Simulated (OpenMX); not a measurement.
# Be2C (Fm-3m) in OpenMX: equation of state

Aim: energy against volume of Be2C in PBE, for its equilibrium volume and stiffness.

Program: OpenMX 3.8.5. These are calculated values, not measurements. Logs are shortened: lines on timing, memory, paths and dates and some standing lists are left out, and cuts for length are marked.

**1. Starting point**

Symmetry: Fm-3m, No. 225, cubic system. Conventional cell: a = 4.330 Å, b = 4.330 Å, c = 4.330 Å, α = 90.00°, β = 90.00°, γ = 90.00°. C (site symmetry m-3m) is surrounded by 8 Be at 1.87 Å. Be (site symmetry -43m) is surrounded by 4 C at 1.87 Å.

**2. Single point, PBE, 6.63 Å³/atom (volume scaled by 0.98)**

Input file Be2C.dat:

```
System.CurrrentDirectory             ./
System.Name                          Be2C
DATA.PATH                            ./DFT_DATA13
level.of.stdout                      1
level.of.fileout                     0
Species.Number                       2
<Definition.of.Atomic.Species
  C   C6.0-s2p2d1            C_PBE13
  Be  Be7.0-s2p2             Be_PBE13
Definition.of.Atomic.Species>

Atoms.Number                         3
Atoms.SpeciesAndCoordinates.Unit     FRAC
<Atoms.SpeciesAndCoordinates
    1  C     0.0000000000    0.0000000000    0.0000000000   2.000  2.000
    2  Be    0.7500000000    0.7500000000    0.7500000000   1.000  1.000
    3  Be    0.2500000000    0.2500000000    0.2500000000   1.000  1.000
Atoms.SpeciesAndCoordinates>

Atoms.UnitVectors.Unit               Ang
<Atoms.UnitVectors
     0.0000000000    2.1504693608    2.1504693608
     2.1504693608    0.0000000000    2.1504693608
     2.1504693608    2.1504693608    0.0000000000
Atoms.UnitVectors>

scf.XcType                           GGA-PBE
scf.SpinPolarization                 off
scf.ElectronicTemperature            580.226
scf.maxIter                          100
scf.EigenvalueSolver                 band
scf.Kgrid                            11 11 11
scf.Mixing.Type                      rmm-diisk
scf.Init.Mixing.Weight               0.05
scf.Min.Mixing.Weight                0.001
scf.Max.Mixing.Weight                0.3
scf.Mixing.History                   25
scf.Mixing.StartPulay                8
scf.criterion                        1.0e-8
MD.Type                              nomd
scf.Ngrid                            27 27 27
scf.energycutoff                     300.0
```

Potentials or basis: OpenMX 2013 PBE set, C6.0-s2p2d1, Be7.0-s2p2, fixed grid of 27 × 27 × 27 points.

On the command line:

```console
> openmx Be2C.dat -nt 1 > Be2C.std
```

Be2C.out:

```text
Required cutoff energy (Ryd) for 3D-grids = 326.7566
      Used cutoff energy (Ryd) for 3D-grids = 326.7566, 326.7566, 326.7566
  Num. of grids of a-, b-, and c-axes = 27, 27, 27

  Num.Grid1.    27
  Num.Grid2.    27
  Num.Grid3.    27

  Cell_Volume =    134.222795796512 (Bohr^3)
  GridVol     =      0.006819224498 (Bohr^3)
  Cell vectors (bohr) of the grid cell (gtv)
    gtv_a =  0.000000000000,  0.150511031065,  0.150511031065
    gtv_b =  0.150511031065,  0.000000000000,  0.150511031065
    gtv_c =  0.150511031065,  0.150511031065,  0.000000000000
    |gtv_a| =  0.212854741418
    |gtv_b| =  0.212854741418
    |gtv_c| =  0.212854741418

***********************************************************

***********************************************************
                  SCF history at MD= 1
***********************************************************

   SCF=   1  NormRD=  1.000000000000  Uele= -3.907328314850
   SCF=   2  NormRD=  1.017926715115  Uele= -3.920975638348
   SCF=   3  NormRD=  0.978427969253  Uele= -3.926599199542
   SCF=   4  NormRD=  0.535425892779  Uele= -3.992687414698
   SCF=   5  NormRD=  0.338900381906  Uele= -4.011186684134
   SCF=   6  NormRD=  0.229251938645  Uele= -4.013992922596
   SCF=   7  NormRD=  0.158958620889  Uele= -4.012379011683
   SCF=   8  NormRD=  0.111262499253  Uele= -4.009967540197
   SCF=   9  NormRD=  0.002619816292  Uele= -4.001490674259
   SCF=  10  NormRD=  0.000366664202  Uele= -4.001562173425
   SCF=  11  NormRD=  0.000036970662  Uele= -4.001519450508
   SCF=  12  NormRD=  0.000003315193  Uele= -4.001527562015
   SCF=  13  NormRD=  0.000000182322  Uele= -4.001528278904
   SCF=  14  NormRD=  0.000000047075  Uele= -4.001528311936
   SCF=  15  NormRD=  0.000000013891  Uele= -4.001528320041

***********************************************************
        Total energy (Hartree) at MD = 1
***********************************************************

  Uele.         -4.001528320041

  Ukin.          5.913698605027
  UH0.        -250.376072027176
  UH1.           0.021657147252
  Una.          -5.347890179542
  Unl.          -0.494404408931
  Uxc0.         -1.644028938183
  Uxc1.         -1.644028938183
  Ucore.       245.373478801062
  Uhub.          0.000000000000
  Ucs.           0.000000000000
  Uzs.           0.000000000000
  Uzo.           0.000000000000
  Uef.           0.000000000000
  UvdW           0.000000000000
  Utot.         -8.197589938675

  Note:
[... 19 lines left out ...]
  (see also PRB 72, 045121(2005) for the energy contributions)

  Chemical potential (Hartree)      -0.220699310303

***********************************************************
           Eigenvalues (Hartree) of SCF KS-eq.
***********************************************************

   Chemical Potential (Hatree) =  -0.22069931030273
   Number of States            =   7.99999999999996
   Eigenvalues
              Up-spin           Down-spin

   kloop=0
   k1=  -0.45454 k2=  -0.45455 k3=  -0.45454

    1   -0.71689648402521  -0.71689648402521
    2   -0.57913146078001  -0.57913146078001
    3   -0.32772805555388  -0.32772805555388
    4   -0.32772771652470  -0.32772771652470
    5   -0.06916132786103  -0.06916132786103
    6   -0.06916106981626  -0.06916106981626
    7    0.01421619327673   0.01421619327673
    8    0.16989512088486   0.16989512088486
    9    0.34629166326623   0.34629166326623
   10    0.34629310149958   0.34629310149958
   [... 19 higher levels ...]

   kloop=1
   k1=  -0.45454 k2=  -0.45455 k3=  -0.36363

    1   -0.72154247573241  -0.72154247573241
    2   -0.56246619603091  -0.56246619603091
    3   -0.34580325284156  -0.34580325284156
    4   -0.34004286245071  -0.34004286245071
    5   -0.06843288532289  -0.06843288532289
    6   -0.03681830969895  -0.03681830969895
    7    0.02914065840233   0.02914065840233
    8    0.15073357563412   0.15073357563412
    9    0.28198064778914   0.28198064778914
   10    0.36265600259935   0.36265600259935
   [... 19 higher levels ...]

   [... 663 further k-points ...]

   kloop=665
   k1=   0.00000 k2=  -0.00000 k3=   0.00000

    1   -0.82025525460975  -0.82025525460975
    2   -0.25690337364841  -0.25690337364841
    3   -0.25680301377423  -0.25680301377423
    4   -0.25680300327743  -0.25680300327743
    5   -0.11133168734796  -0.11133168734796
    6   -0.11132493978206  -0.11132493978206
    7   -0.11132493271837  -0.11132493271837
    8    0.02952008792757   0.02952008792757
    9    0.30295227796436   0.30295227796436
   10    0.30295228409102   0.30295228409102
   [... 19 higher levels ...]

***********************************************************
                   Mulliken populations
***********************************************************

  Total spin moment (muB)   0.000000000

                    Up spin      Down spin     Sum           Diff
      1    C      2.079542118  2.079542118   4.159084236   0.000000000
      2   Be      0.960228941  0.960228941   1.920457882   0.000000000
      3   Be      0.960228941  0.960228941   1.920457882   0.000000000

 Sum of MulP: up   =     4.00000 down          =     4.00000
              total=     8.00000 ideal(neutral)=     8.00000

  Decomposed Mulliken populations

    1    C          Up spin      Down spin     Sum           Diff
            multiple
  s           0    0.431549571  0.431549571   0.863099142   0.000000000
   sum over m      0.431549571  0.431549571   0.863099142   0.000000000
  s           1   -0.020133998 -0.020133998  -0.040267996   0.000000000
   sum over m     -0.020133998 -0.020133998  -0.040267996   0.000000000
   sum over m+mul  0.411415573  0.411415573   0.822831146   0.000000000
  px          0    0.581124116  0.581124116   1.162248232   0.000000000
  py          0    0.581123782  0.581123782   1.162247564   0.000000000
  pz          0    0.581123732  0.581123732   1.162247464   0.000000000
   sum over m      1.743371630  1.743371630   3.486743260   0.000000000
  px          1   -0.028043661 -0.028043661  -0.056087323   0.000000000
  py          1   -0.028043607 -0.028043607  -0.056087214   0.000000000
  pz          1   -0.028043601 -0.028043601  -0.056087201   0.000000000
   sum over m     -0.084130869 -0.084130869  -0.168261738   0.000000000
   sum over m+mul  1.659240761  1.659240761   3.318481523   0.000000000
  d3z^2-r^2   0    0.002574704  0.002574704   0.005149409   0.000000000
  dx^2-y^2    0    0.002574710  0.002574710   0.005149421   0.000000000
  dxy         0    0.001245457  0.001245457   0.002490913   0.000000000
  dxz         0    0.001245456  0.001245456   0.002490913   0.000000000
  dyz         0    0.001245456  0.001245456   0.002490912   0.000000000
   sum over m      0.008885783  0.008885783   0.017771567   0.000000000
   sum over m+mul  0.008885783  0.008885783   0.017771567   0.000000000

    2   Be          Up spin      Down spin     Sum           Diff
            multiple
  s           0    0.283474542  0.283474542   0.566949083   0.000000000
   sum over m      0.283474542  0.283474542   0.566949083   0.000000000
  s           1    0.010555736  0.010555736   0.021111471   0.000000000
   sum over m      0.010555736  0.010555736   0.021111471   0.000000000
   sum over m+mul  0.294030277  0.294030277   0.588060555   0.000000000
  px          0    0.216125248  0.216125248   0.432250497   0.000000000
  py          0    0.216125255  0.216125255   0.432250509   0.000000000
  pz          0    0.216125254  0.216125254   0.432250509   0.000000000
   sum over m      0.648375757  0.648375757   1.296751515   0.000000000
  px          1    0.005940913  0.005940913   0.011881826   0.000000000
  py          1    0.005941000  0.005941000   0.011882000   0.000000000
  pz          1    0.005940994  0.005940994   0.011881987   0.000000000
   sum over m      0.017822906  0.017822906   0.035645812   0.000000000
   sum over m+mul  0.666198664  0.666198664   1.332397327   0.000000000

    3   Be          Up spin      Down spin     Sum           Diff
            multiple
  s           0    0.283474542  0.283474542   0.566949083   0.000000000
   sum over m      0.283474542  0.283474542   0.566949083   0.000000000
  s           1    0.010555736  0.010555736   0.021111471   0.000000000
   sum over m      0.010555736  0.010555736   0.021111471   0.000000000
   sum over m+mul  0.294030277  0.294030277   0.588060555   0.000000000
  px          0    0.216125248  0.216125248   0.432250497   0.000000000
  py          0    0.216125255  0.216125255   0.432250509   0.000000000
  pz          0    0.216125254  0.216125254   0.432250509   0.000000000
   sum over m      0.648375757  0.648375757   1.296751515   0.000000000
  px          1    0.005940913  0.005940913   0.011881826   0.000000000
  py          1    0.005941000  0.005941000   0.011882000   0.000000000
  pz          1    0.005940994  0.005940994   0.011881987   0.000000000
   sum over m      0.017822906  0.017822906   0.035645812   0.000000000
   sum over m+mul  0.666198664  0.666198664   1.332397327   0.000000000

***********************************************************
       xyz-coordinates (Ang) and forces (Hartree/Bohr)
***********************************************************

<coordinates.forces
  3
    1     C     0.00000   0.00000   0.00000  -0.000000000095 -0.000000000000 -0.000000000000
    2    Be     3.22570   3.22570   3.22570  -0.000023723913 -0.000023711199 -0.000025261949
    3    Be     1.07523   1.07523   1.07523   0.000023724008  0.000023711199  0.000025261949
coordinates.forces>

***********************************************************
       Fractional coordinates of the final structure
***********************************************************

     1      C     0.00000000000000   0.00000000000000   0.00000000000000
     2     Be     0.75000000000000   0.75000000000000   0.75000000000000
     3     Be     0.25000000000000   0.25000000000000   0.25000000000000
```

It took 80 s on 1 thread of Arm Neoverse V2, shared host; peak memory 0.52 GiB.

Results:

* Free energy: -223.0678 eV
* Band gap on the k mesh: 2.00 eV, indirect (least direct gap 3.96 eV)
* Mulliken charges: C -0.16; Be +0.08 e

Caveat: Mulliken charges move with the basis; an odd mesh through Γ misses points on the zone boundary, where band edges often lie; the basis of atomic orbitals isn't converged, which shifts pressures, moduli and gaps.

**3. Single point, PBE, 6.90 Å³/atom (volume scaled by 1.02)**

Changes to Be2C.dat since step 2:

```diff
@@ -21,5 +21,5 @@
 <Atoms.UnitVectors
-     0.0000000000    2.1504693608    2.1504693608
-     2.1504693608    0.0000000000    2.1504693608
-     2.1504693608    2.1504693608    0.0000000000
+     0.0000000000    2.1793381662    2.1793381662
+     2.1793381662    0.0000000000    2.1793381662
+     2.1793381662    2.1793381662    0.0000000000
 Atoms.UnitVectors>
```

Potentials or basis: OpenMX 2013 PBE set, C6.0-s2p2d1, Be7.0-s2p2, fixed grid of 27 × 27 × 27 points.

On the command line:

```console
> openmx Be2C.dat -nt 1 > Be2C.std
```

Be2C.out:

```text
Required cutoff energy (Ryd) for 3D-grids = 318.1571
      Used cutoff energy (Ryd) for 3D-grids = 318.1571, 318.1571, 318.1571
  Num. of grids of a-, b-, and c-axes = 27, 27, 27

  Num.Grid1.    27
  Num.Grid2.    27
  Num.Grid3.    27

  Cell_Volume =    139.701277266061 (Bohr^3)
  GridVol     =      0.007097560192 (Bohr^3)
  Cell vectors (bohr) of the grid cell (gtv)
    gtv_a =  0.000000000000,  0.152531554466,  0.152531554466
    gtv_b =  0.152531554466,  0.000000000000,  0.152531554466
    gtv_c =  0.152531554466,  0.152531554466,  0.000000000000
    |gtv_a| =  0.215712193015
    |gtv_b| =  0.215712193015
    |gtv_c| =  0.215712193015

***********************************************************

***********************************************************
                  SCF history at MD= 1
[... 182 lines left out ...]
   sum over m      0.010149523  0.010149523   0.020299045   0.000000000
   sum over m+mul  0.292820085  0.292820085   0.585640171   0.000000000
  px          0    0.216921843  0.216921843   0.433843687   0.000000000
  py          0    0.216921859  0.216921859   0.433843718   0.000000000
  pz          0    0.216921860  0.216921860   0.433843719   0.000000000
   sum over m      0.650765562  0.650765562   1.301531124   0.000000000
  px          1    0.004285507  0.004285507   0.008571014   0.000000000
  py          1    0.004285593  0.004285593   0.008571185   0.000000000
  pz          1    0.004285596  0.004285596   0.008571192   0.000000000
   sum over m      0.012856695  0.012856695   0.025713391   0.000000000
   sum over m+mul  0.663622257  0.663622257   1.327244515   0.000000000

***********************************************************
       xyz-coordinates (Ang) and forces (Hartree/Bohr)
***********************************************************

<coordinates.forces
  3
    1     C     0.00000   0.00000   0.00000  -0.000000000095 -0.000000000000 -0.000000000000
    2    Be     3.26901   3.26901   3.26901  -0.000023629786 -0.000023615150 -0.000025563321
    3    Be     1.08967   1.08967   1.08967   0.000023629881  0.000023615150  0.000025563321
coordinates.forces>

***********************************************************
       Fractional coordinates of the final structure
***********************************************************

     1      C     0.00000000000000   0.00000000000000   0.00000000000000
     2     Be     0.75000000000000   0.75000000000000   0.75000000000000
     3     Be     0.25000000000000   0.25000000000000   0.25000000000000
```

It took 79 s on 1 thread of Arm Neoverse V2, shared host; peak memory 0.57 GiB.

What came out:

```yaml
Free_energy: -223.0662 eV
Band_gap_on_the_k_mesh: 1.90 eV, indirect (least direct gap 3.88 eV)
Mulliken_charges: C -0.17; Be +0.09 e
```

Caveat: Mulliken charges move with the basis; an odd mesh through Γ misses points on the zone boundary, where band edges often lie; the basis of atomic orbitals isn't converged, which shifts pressures, moduli and gaps.

**4. Single point, PBE, 6.49 Å³/atom (volume scaled by 0.96)**

Changes to Be2C.dat since step 3:

```diff
@@ -21,5 +21,5 @@
 <Atoms.UnitVectors
-     0.0000000000    2.1793381662    2.1793381662
-     2.1793381662    0.0000000000    2.1793381662
-     2.1793381662    2.1793381662    0.0000000000
+     0.0000000000    2.1357396564    2.1357396564
+     2.1357396564    0.0000000000    2.1357396564
+     2.1357396564    2.1357396564    0.0000000000
 Atoms.UnitVectors>
```

On the command line:

```console
> openmx Be2C.dat -nt 1 > Be2C.std
```

Wall time 85 s (1 thread of Arm Neoverse V2, shared host); peak memory 0.57 GiB.

It converged, with:

| Item | Value |
| --- | --- |
| Free energy | -223.0523 eV |
| Band gap on the k mesh | 2.05 eV, indirect (least direct gap 3.99 eV) |
| Mulliken charges | C -0.15; Be +0.08 e |

Caveat: Mulliken charges move with the basis; an odd mesh through Γ misses points on the zone boundary, where band edges often lie; the basis of atomic orbitals isn't converged, which shifts pressures, moduli and gaps.

**5. Single point, PBE, 7.04 Å³/atom (volume scaled by 1.04)**

Changes to Be2C.dat since step 4:

```diff
@@ -21,5 +21,5 @@
 <Atoms.UnitVectors
-     0.0000000000    2.1357396564    2.1357396564
-     2.1357396564    0.0000000000    2.1357396564
-     2.1357396564    2.1357396564    0.0000000000
+     0.0000000000    2.1934901093    2.1934901093
+     2.1934901093    0.0000000000    2.1934901093
+     2.1934901093    2.1934901093    0.0000000000
 Atoms.UnitVectors>
```

On the command line:

```console
> openmx Be2C.dat -nt 1 > Be2C.std
```

Run time: 77 s. Hardware: 1 thread of Arm Neoverse V2, shared host; peak memory 0.56 GiB.

The run converged. Its results:

| Quantity | Value |
| --- | --- |
| Free energy | -223.0512 eV |
| Band gap on the k mesh | 1.86 eV, indirect (least direct gap 3.85 eV) |
| Mulliken charges | C -0.18; Be +0.09 e |

Caveat: Mulliken charges move with the basis; an odd mesh through Γ misses points on the zone boundary, where band edges often lie; the basis of atomic orbitals isn't converged, which shifts pressures, moduli and gaps.

**6. Single point, PBE, 6.36 Å³/atom (volume scaled by 0.94)**

Changes to Be2C.dat since step 5:

```diff
@@ -21,5 +21,5 @@
 <Atoms.UnitVectors
-     0.0000000000    2.1934901093    2.1934901093
-     2.1934901093    0.0000000000    2.1934901093
-     2.1934901093    2.1934901093    0.0000000000
+     0.0000000000    2.1208039254    2.1208039254
+     2.1208039254    0.0000000000    2.1208039254
+     2.1208039254    2.1208039254    0.0000000000
 Atoms.UnitVectors>
```

Potentials or basis: OpenMX 2013 PBE set, C6.0-s2p2d1, Be7.0-s2p2, fixed grid of 27 × 27 × 27 points.

On the command line:

```console
> openmx Be2C.dat -nt 1 > Be2C.std
```

Wall time 83 s (1 thread of Arm Neoverse V2, shared host); peak memory 0.58 GiB.

It converged, with:

* Free energy: -223.0247 eV
* Band gap on the k mesh: 2.09 eV, indirect (least direct gap 4.03 eV)
* Mulliken charges: C -0.14; Be +0.07 e

Caveat: Mulliken charges move with the basis; an odd mesh through Γ misses points on the zone boundary, where band edges often lie; the basis of atomic orbitals isn't converged, which shifts pressures, moduli and gaps.

**7. Single point, PBE, 7.17 Å³/atom (volume scaled by 1.06)**

Changes to Be2C.dat since step 6:

```diff
@@ -21,5 +21,5 @@
 <Atoms.UnitVectors
-     0.0000000000    2.1208039254    2.1208039254
-     2.1208039254    0.0000000000    2.1208039254
-     2.1208039254    2.1208039254    0.0000000000
+     0.0000000000    2.2074617605    2.2074617605
+     2.2074617605    0.0000000000    2.2074617605
+     2.2074617605    2.2074617605    0.0000000000
 Atoms.UnitVectors>
```

On the command line:

```console
> openmx Be2C.dat -nt 1 > Be2C.std
```

It took 78 s on 1 thread of Arm Neoverse V2, shared host; peak memory 0.55 GiB.

Results (log left out):

```yaml
Free_energy: -223.0280 eV
Band_gap_on_the_k_mesh: 1.82 eV, indirect (least direct gap 3.82 eV)
Mulliken_charges: C -0.19; Be +0.09 e
```

Caveat: Mulliken charges move with the basis; an odd mesh through Γ misses points on the zone boundary, where band edges often lie; the basis of atomic orbitals isn't converged, which shifts pressures, moduli and gaps.

**8. Equation of state, PBE**

Potentials or basis: OpenMX 2013 PBE set, C6.0-s2p2d1, Be7.0-s2p2, fixed grid of 27 × 27 × 27 points.

This step only gathers the single runs of the series.

What came out:

```yaml
Equilibrium_volume: 6.75 Å³/atom
Bulk_modulus: 201 GPa
Pressure_derivative_of_the_bulk_modulus: 3.8
```

Energy against volume, from the lowest point:
```
volume (Å³/atom)  energy (meV/atom)
           6.359              15.81
           6.495               6.61
           6.630               1.44
           6.765               0.00
           6.901               1.96
           7.036               6.95
           7.171              14.72
```

Caveat: volumes in these bases differ from converged ones by about 1 %, for some elements by several; the basis of atomic orbitals isn't converged, which shifts pressures, moduli and gaps.
